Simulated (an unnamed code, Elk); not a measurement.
# Band structure of Co

```
Co
1.0
     2.51900    0.00000    0.00000
    -1.25950    2.18152    0.00000
     0.00000    0.00000    4.09100
Co
2
Cartesian
  0.0000 1.4543 1.0228
  1.2595 0.7272 3.0682
```

Atoms are numbered in the order listed.

Conventional cell: a = 2.519 Å, b = 2.519 Å, c = 4.091 Å, α = 90.00°, β = 90.00°, γ = 120.00°. Co (atom 1) has 12 Co at 2.51 to 2.52 Å as nearest neighbours.

The geometry is COD entry 9011615, unchecked; take it as a test cell. It differs from other determinations.

Runs of this kind can end on a higher state of the open shell or of the magnetic order, so this needn't be the ground state of the method.

All numbers below come from DFT, TB-mBJ exchange potential with LDA correlation, all-electron APW+lo, Dirac cores, scalar-relativistic bands in Elk 11.2.3 with local patches.

Settings: a Γ-centred 15×15×8 k mesh, Fermi–Dirac smearing of 0.0544 eV, R·Kmax = 8 on the mean sphere radius, lmax = 10, spin-polarised from start moments Co1 up, Co2 up, ending with a cell moment of 3.30 μB; the unnamed code's LAPW agrees with Elk's plain run of this crystal in finding no gap and within 0.2 μB a magnetic atom in the moment (where the two part, Elk's levels and gaps are left out).

Points in fractions of the reciprocal vectors of this cell: Γ (0, 0, 0), M (0.5, 0, 0), K (0.333, 0.333, 0), A (0, 0, 0.5), L (0.5, 0, 0.5), H (0.333, 0.333, 0.5). The path joins them by straight lines in the order Γ–M–K–Γ–A–L–H–A–L; legs that retrace an earlier one aren't tabulated. Energies are in eV from the Fermi level.

Metal or insulator at this level of theory?

No gap opens: metallic or semimetallic.

Tabulate bands 10 to 17 of the spin-down channel, counted from the lowest band of the run, along the path.


| k (1/Å) | point | band 10 | band 11 | band 12 | band 13 | band 14 | band 15 | band 16 | band 17 |
| --- | --- | --- | --- | --- | --- | --- | --- | --- | --- |
| 0.00 | Γ | -0.90 | -0.90 | -0.70 | -0.54 | -0.54 | -0.04 | -0.04 | 1.14 |
| 0.36 |  | -1.39 | -0.76 | -0.63 | -0.60 | -0.31 | -0.21 | -0.20 | 1.22 |
| 0.72 |  | -1.90 | -1.02 | -0.56 | -0.54 | -0.03 | 0.08 | 0.31 | 1.33 |
| 1.08 |  | -2.14 | -0.87 | -0.86 | -0.85 | 0.87 | 1.02 | 1.02 | 1.39 |
| 1.44 | M | -2.15 | -1.00 | -0.97 | -0.66 | 1.21 | 1.37 | 1.41 | 2.35 |
| 1.72 |  | -2.31 | -1.08 | -1.05 | -0.61 | 1.16 | 1.19 | 1.33 | 2.71 |
| 1.99 |  | -2.64 | -1.27 | -1.17 | -0.44 | 0.84 | 1.08 | 1.20 | 3.69 |
| 2.27 | K | -2.76 | -1.31 | -1.31 | -0.30 | 0.87 | 0.87 | 1.15 | 4.90 |
| 2.69 |  | -2.75 | -1.33 | -0.89 | -0.62 | 0.39 | 1.18 | 1.21 | 2.35 |
| 3.10 |  | -2.22 | -0.98 | -0.96 | -0.41 | -0.15 | 0.45 | 0.79 | 1.27 |
| 3.52 |  | -1.48 | -0.75 | -0.61 | -0.53 | -0.37 | -0.20 | -0.13 | 1.23 |
| 3.93 | Γ | -0.90 | -0.90 | -0.70 | -0.54 | -0.54 | -0.04 | -0.04 | 1.14 |
| 4.19 |  | -1.11 | -0.96 | -0.96 | -0.62 | -0.62 | 0.14 | 0.14 | 1.14 |
| 4.45 |  | -1.35 | -1.01 | -1.01 | -0.80 | -0.80 | 0.48 | 0.48 | 1.04 |
| 4.70 | A | -1.62 | -0.96 | -0.96 | -0.96 | -0.96 | 0.81 | 0.81 | 0.81 |
| 5.06 |  | -1.77 | -1.07 | -1.07 | -0.74 | -0.74 | 0.78 | 0.78 | 0.93 |
| 5.42 |  | -2.05 | -1.23 | -1.23 | -0.24 | -0.24 | 0.78 | 0.78 | 1.21 |
| 5.78 |  | -2.30 | -0.69 | -0.69 | 0.03 | 0.03 | 1.07 | 1.07 | 1.60 |
| 6.14 | L | -2.40 | 0.00 | 0.00 | 0.05 | 0.05 | 1.31 | 1.31 | 1.99 |
| 6.42 |  | -2.29 | -0.84 | -0.84 | 0.23 | 0.23 | 1.16 | 1.16 | 2.89 |
| 6.70 |  | -2.10 | -1.71 | -1.71 | -0.02 | -0.02 | 1.11 | 1.11 | 4.53 |
| 6.97 | H | -2.49 | -1.86 | -1.86 | -0.12 | -0.12 | 1.07 | 1.07 | 5.95 |
| 7.39 |  | -2.15 | -1.65 | -1.65 | -0.18 | -0.18 | 1.23 | 1.23 | 3.20 |
| 7.81 |  | -2.07 | -1.45 | -1.45 | -0.17 | -0.17 | 1.01 | 1.01 | 1.37 |
| 8.22 |  | -1.81 | -1.12 | -1.12 | -0.66 | -0.66 | 0.78 | 0.78 | 0.97 |
| 8.64 | A | -1.62 | -0.96 | -0.96 | -0.96 | -0.96 | 0.81 | 0.81 | 0.81 |

Wall-clock times with 2 atoms in the input: unnamed code, 1.7 min on one thread (processor not recorded). Time covers all that its run computed. Some hosts were shared with other jobs. The unnamed code was a development build.
